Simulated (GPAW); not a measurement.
The system is TiSe2.

```
CELL_PARAMETERS angstrom
3.53600 0.00000 0.00000
-1.76800 3.06227 0.00000
0.00000 0.00000 6.00400
ATOMIC_POSITIONS crystal
Se 0.66667 0.33333 0.74480
Se 0.33333 0.66667 0.25520
Ti 0.00000 0.00000 0.00000
```

| Item | Value |
| --- | --- |
| Program | GPAW 26.7.0 |
| Task | relaxation of cell and atoms |
| Functional | WC |
| Potentials or basis | PAW data sets generated in the run's folder for this functional |
| Cutoff | 600 eV |
| Basis | pw |
| k mesh | 6 × 6 × 3 |
| Occupations | fermi-dirac, width 0.05 eV |
| Spin | no spin polarisation |

At the start: pressure -2.1 GPa; volume 21.67 Å³/atom.

**Question.** Where does the relaxation end?

**Answer.** Over 30 steps the energy falls by 5.2 meV/atom and the volume is 20.67 Å³/atom (-4.6 %); space group P-3m1 (No. 164, to 0.05 Å).

The path:
```tsv
step	energy change (eV)	largest force (eV/Å)	pressure (GPa)	volume (Å³)
1	0.0000	0.0109	-2.08	65.01
2	-0.0024	0.0141	-1.85	64.83
3	-0.0061	0.0583	-1.42	64.49
4	-0.0095	0.1100	-0.86	64.02
5	-0.0120	0.1511	-0.28	63.50
6	-0.0134	0.1611	0.18	63.00
7	-0.0142	0.1297	0.43	62.58
8	-0.0143	0.0615	0.43	62.26
9	-0.0143	0.0587	0.41	62.27
10	-0.0144	0.0532	0.37	62.29
11	-0.0146	0.0454	0.31	62.32
12	-0.0148	0.0357	0.24	62.35
13	-0.0150	0.0249	0.16	62.38
14	-0.0152	0.0137	0.07	62.42
15	-0.0154	0.0033	-0.02	62.45
16	-0.0156	0.0060	-0.10	62.49
17	-0.0157	0.0126	-0.18	62.52
18	-0.0158	0.0149	-0.23	62.53
19	-0.0159	0.0116	-0.24	62.53
20	-0.0161	0.0021	-0.22	62.51
21	-0.0161	0.0128	-0.16	62.46
22	-0.0160	0.0295	-0.08	62.38
23	-0.0160	0.0403	0.00	62.29
24	-0.0159	0.0396	0.02	62.20
25	-0.0158	0.0248	-0.01	62.11
26	-0.0157	0.0015	-0.08	62.03
27	-0.0157	0.0011	-0.07	62.02
28	-0.0156	0.0003	-0.06	62.02
29	-0.0156	0.0008	-0.05	62.01
30	-0.0156	0.0020	-0.03	62.00
```

Final structure:
```
Se Ti
1.0
     3.47996    0.00000    0.00000
    -1.73998    3.01374    0.00000
     0.00000    0.00000    5.91151
Se Ti
2 1
Direct
  0.66667 0.33333 0.73819
  0.33333 0.66667 0.26181
  0.00000 0.00000 0.00000
```

Caveat: the real-space grid changes only in steps as the cell moves; this functional lacks dispersion, which binds the layers, so the pressure and a relaxed spacing across them are unreliable.

Run time: the WC cell relaxation behind this (3 atoms in its input) needed 2.8 min on one thread of AMD EPYC 9R45 (Zen 5). The host was shared, so the time is rough.
